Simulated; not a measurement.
CdBiClO$_{2}$: reading a single point

```xyz
10
Lattice="7.5687 0.0000 0.0000 0.0000 4.1293 0.0000 -1.2080 0.0000 5.9222" Properties=species:S:1:pos:R:3 pbc="T T T"
O     5.9197    1.0323    3.0381
O     0.4410    3.0970    2.8841
O     2.3570    1.0323    3.2868
O     4.0037    3.0970    2.6354
Cl    6.1492    3.0970    0.2132
Cl    0.2115    1.0323    5.7090
Cd    6.0797    3.0970    3.9306
Cd    0.2810    1.0323    1.9916
Bi    4.1318    1.0323    1.8365
Bi    2.2289    3.0970    4.0857
```

Method: PBE, no spin polarisation; PAW, plane waves to 420 eV, 4×6×5 Γ-centred mesh, fermi-dirac occupations (width 0.1 eV), atoms fixed.

Q: What does the stress say?

A: The pressure is 4.9 GPa (compression positive), so with the atoms held at these fractions the cell would first expand; the forces are large, so a full relaxation may end otherwise. The principal stresses 2.8, 5.1, 6.9 GPa differ, so its shape would change too.

Q: Give the Bader charges.

A: Bader charges in e: Cd +1.22, Bi +1.77, Cl -0.67, O -1.19 to -1.14. In the mean Bi gives up most and O takes most.

Q: Describe some of the short contacts.

A: O–Bi at 2.15 Å: least valence density 0.67 e/Å³ and ELF 0.30 there. O–Cd at 2.20 Å: least valence density 0.48 e/Å³ and ELF 0.14 there. Cl–Cd at 2.48 Å: least valence density 0.42 e/Å³ and ELF 0.16 there. Both are smooth PAW fields, read partly inside the augmentation spheres.

Q: Which atom feels the largest force, and which way?

A: The largest is on O3 (and as large on other atoms): 1.05 eV/Å, components (0.76, 0.00, -0.73). It makes 107° with the line to a nearest neighbour, Bi10 at 2.22 Å.

Q: Which orbitals make up the band edges?

A: Within 0.7 eV of the edges, the states project mainly on O p (67 %) and Cl p (16 %) below the gap and on Bi p (49 %), O p (15 %) and Cd s (14 %) above it.

Q: Is there a gap, and of what kind?

A: The gap is 3.02 eV, indirect (the least direct gap found is 3.18 eV). A semilocal functional usually gives too small a gap.

Q: What is the formation energy?

A: -1.17 eV an atom against the elements' usual phases (free molecules for gases, crystals otherwise, with no correction for O₂ or N₂), so it is bound against them; other compounds may still compete. Relaxing would lower it.

Origin: a database entry at a rescaled volume. Caveats: no spin-orbit coupling, which can shift this gap by tenths of an eV.

Time and hardware: the run behind this (10 atoms in its input) took 1.8 min of wall time on one thread (processor not recorded). The program was a development build.
